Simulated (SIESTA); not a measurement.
# PtSeS under changes of volume

One of the cells (21.242 Å³/atom); the others are scaled copies at fixed shape and fractional positions:

```
Pt Se S
1.0
     3.68248    0.00000    0.00000
    -1.84124    3.18912    0.00000
     0.00000    0.00000    5.42638
Pt Se S
1 1 1
Direct
  0.33333 0.66667 0.00807
  0.00000 0.00000 0.76167
  0.66667 0.33333 0.23026
```

The cell comes from a database or a generator and needn't be the stable form of this composition.

```yaml
Program: SIESTA 5.4.2
Functional: LDA
Potentials_or_basis: PseudoDojo 0.4 standard (LDA files)
Basis: DZP (energy shift 0.003 Ry; two zetas on semicore shells)
Grid_cutoff: 800 Ry
Energy_shift: 0.003 Ry
k_mesh: 8 × 8 × 5
Occupations: fermi-dirac, width 0.05 eV
Spin: no spin polarisation
```

```csv
volume (Å³/atom),energy over the lowest point (meV/atom),pressure (GPa),gap on the mesh (eV),largest force (eV/Å)
19.968,6.06,3.9,0.50,1.123
20.393,0.00,0.8,0.46,0.770
20.817,1.60,-1.9,0.43,0.448
21.242,?,?,?,?
21.667,24.34,-6.4,0.38,0.428
22.092,44.01,-8.3,0.36,0.625
22.517,68.40,-10.0,0.34,0.805
```

**Question.** What does the run at 21.242 Å³/atom give?

**Answer.** Energy over the lowest point 9.97 meV/atom; pressure -4.3 GPa; gap on the mesh 0.41 eV; largest force 0.369 eV/Å.

Worked out: A Birch-Murnaghan fit of order 3 (a polynomial in V^(-2/3)) to the other rows has its minimum at 20.51 Å³/atom with B0 = V·E''(V) = 135 GPa and B' = 4.9 at fixed shape and positions, which overstates the stiffness. It gives 9.97 meV/atom at 21.242 Å³/atom, against the run's 9.97, and -dE/dV = -4.3 GPa, against -4.3. A parabola through the other rows of the gap, of slope -1.29 eV per unit of ln V there, gives 0.40 eV, against the run's 0.41.

Energies are extrapolated to zero smearing.

Caveats: short orbitals over semicore shells can move pressures by several GPa; spin-orbit coupling is left out, which moves the levels of the heavy elements; an odd mesh through Γ misses points on the zone boundary, where band edges often lie; the basis of atomic orbitals isn't converged, which shifts pressures, moduli and gaps; forces of over 1 eV/Å show positions far from the minimum, so gaps and moduli don't describe the material at rest (some runs).

Time and hardware: 7 timed runs behind this (LDA single point; inputs of 3 atoms) needed 51 to 55 s of wall time each (median 52 s), on one thread of Arm Neoverse V1. Launch command of the longest: `siesta PtSeS.fdf > PtSeS.out 2>&1`. The hosts were shared with other jobs, which can slow a run.
